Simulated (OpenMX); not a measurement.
ZrS:

```
CELL_PARAMETERS angstrom
0.00000 2.62500 2.62500
2.62500 0.00000 2.62500
2.62500 2.62500 0.00000
ATOMIC_POSITIONS crystal
Zr 0.00000 0.00000 0.00000
S 0.50000 0.50000 0.50000
```

| Item | Value |
| --- | --- |
| Program | OpenMX 3.8.5 |
| Task | single point |
| Functional | PBE |
| Potentials or basis | OpenMX 2013 PBE set, Zr7.0-s3p2d2, S7.0-s2p2d1f1, grid cutoff 400 Ry |
| k mesh | 9 × 9 × 9 |
| Occupations | fermi-dirac, width 0.05 eV |
| Spin | no spin polarisation |

On this cell: pressure 1.3 GPa; largest force zero by symmetry; band gap on the k mesh none (metal or under the smearing width).

The same run follows on a disturbed copy (atoms moved at random, drawn with an rms of 0.05 Å):

```
Zr S
1.0
     0.00000    2.62500    2.62500
     2.62500    0.00000    2.62500
     2.62500    2.62500    0.00000
Zr S
1 1
Direct
  0.00583 0.01484 0.98519
  0.50220 0.49260 0.49429
```

What does the disturbed cell give?

The energy (extrapolated to zero smearing) moves by +7.3 meV/atom; pressure 1.7 GPa; largest force 0.396 eV/Å; band gap on the k mesh none (metal or under the smearing width).

Forces in eV/Å, atoms in the order of the input:
```
Zr  -0.167  0.074 -0.351
S    0.168 -0.070  0.349
```

Caveats: the basis of atomic orbitals isn't converged, which shifts pressures, moduli and gaps.

Cost: of two timed runs behind this (PBE single point; inputs of 2 atoms), the shorter took 2.2 min of wall time and the longer 2.3 min, on one thread of Arm Neoverse N1. Launch command: `openmx ZrS.dat -nt 1 > ZrS.std`. The hosts were shared with other jobs.
